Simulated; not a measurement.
**Response of MnV to small distortions**

```
Mn V
1.0
     2.90000    0.00000    0.00000
     0.00000    2.90000    0.00000
     0.00000    0.00000    2.90000
Mn V
1 1
Direct
  0.00000 0.00000 0.00000
  0.50000 0.50000 0.50000
```

Atoms are numbered in the order listed.

Conventional cell: a = 2.900 Å, b = 2.900 Å, c = 2.900 Å, α = 90.00°, β = 90.00°, γ = 90.00°. Mn (atom 1) has 8 V at 2.51 Å as nearest neighbours. V (atom 2) is surrounded by 8 Mn at 2.51 Å.

The cell comes from COD entry 1522977, which wasn't checked; take it as a given geometry.

Method: DFT, PBE, all-electron PAW with datasets made for the crystal, scalar-relativistic.

Settings: a Γ-centred 11×11×11 k mesh, Fermi–Dirac smearing of 0.05 eV, cutoff 300 eV (chosen by the program for this cell), spin-polarised from start moments Mn1 4, V2 1.5 μB (the moments died away, and the run ended non-magnetic).

The unchanged cell is at -6.83 GPa.

In a metal, stresses and small energies carry noise from the k mesh.

x, y and z are the Cartesian axes of the cell as listed; fractional coordinates follow a strain, and an engineering shear is twice the off-diagonal strain component.

(1) One change gave: energy change +17 meV/atom; stress change (xx, yy, zz, yz, xz, xy) 5.32, 5.32, -9.70, 0.00, 0.00, 0.00 GPa, compression positive. Which change was it?
A. xy engineering shear strain of -3 %
B. atom 1 (Mn) moved by (0.0000, 0.0000, 0.0500) Å
C. z strained by +3 % at fixed volume

Results:

(1) C. For xy engineering shear strain of -3 %: energy change +3 meV/atom; stress change (xx, yy, zz, yz, xz, xy) 0.13, 0.13, 0.16, 0.00, 0.00, 2.64 GPa, compression positive. For atom 1 (Mn) moved by (0.0000, 0.0000, 0.0500) Å: energy change +3 meV/atom; stress change (xx, yy, zz, yz, xz, xy) 0.16, 0.16, 0.19, 0.00, 0.00, 0.00 GPa, compression positive; change of the force on Mn1 (0.000, 0.000, -0.265) eV/Å.

Run times: 4 timed runs behind this (inputs of 2 atoms) needed 39 s to 2.4 min of wall time each, on one thread (processor not recorded). The program was a development build.
